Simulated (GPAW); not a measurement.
CdSe (Cadmoselite):

```
Cd Se
1.0
     4.30000    0.00000    0.00000
    -2.15000    3.72391    0.00000
     0.00000    0.00000    7.02000
Cd Se
2 2
Direct
  0.66667 0.33333 0.50000
  0.33333 0.66667 0.00000
  0.66667 0.33333 0.88500
  0.33333 0.66667 0.38500
```

| Property | Result |
| --- | --- |
| Program | GPAW 26.7.0 |
| Task | relaxation of cell and atoms |
| Functional | M06-L |
| Potentials or basis | GPAW PAW data sets (gpaw-data 1.2.1) |
| Cutoff | 600 eV |
| Basis | pw |
| k mesh | 5 × 5 × 3 |
| Occupations | fermi-dirac, width 0.05 eV |
| Spin | no spin polarisation |

At the start: pressure 3.3 GPa; volume 28.10 Å³/atom.

Problem. How do energy, volume and symmetry change on relaxing?

Solution. Over 6 steps the energy falls by 22.0 meV/atom and the volume is 29.89 Å³/atom (+6.4 %); space group P6_3mc (No. 186, to 0.05 Å).

Step by step:
```tsv
step	energy change (eV)	largest force (eV/Å)	pressure (GPa)	volume (Å³)
1	0.0000	0.2465	3.34	112.41
2	-0.0183	0.2241	2.88	113.12
3	-0.0842	0.0054	0.58	118.00
4	-0.0866	0.0359	0.22	118.92
5	-0.0871	0.0356	0.13	119.15
6	-0.0879	0.0210	-0.03	119.56
```

Final structure:
```
Cd Se
1.0
     4.40120    0.00000    0.00000
    -2.20060    3.81155    0.00000
     0.00000    0.00000    7.12695
Cd Se
2 2
Direct
  0.66667 0.33333 0.50451
  0.33333 0.66667 0.00451
  0.66667 0.33333 0.88082
  0.33333 0.66667 0.38082
```

Caveat: the real-space grid changes only in steps as the cell moves; the PAW data sets were made with another functional, which shifts forces and pressure a little.

The M06-L cell relaxation behind this (4 atoms in its input) took 14 min (wall time) on one thread of AMD EPYC 9R45 (Zen 5). The host was shared, so the time is rough.
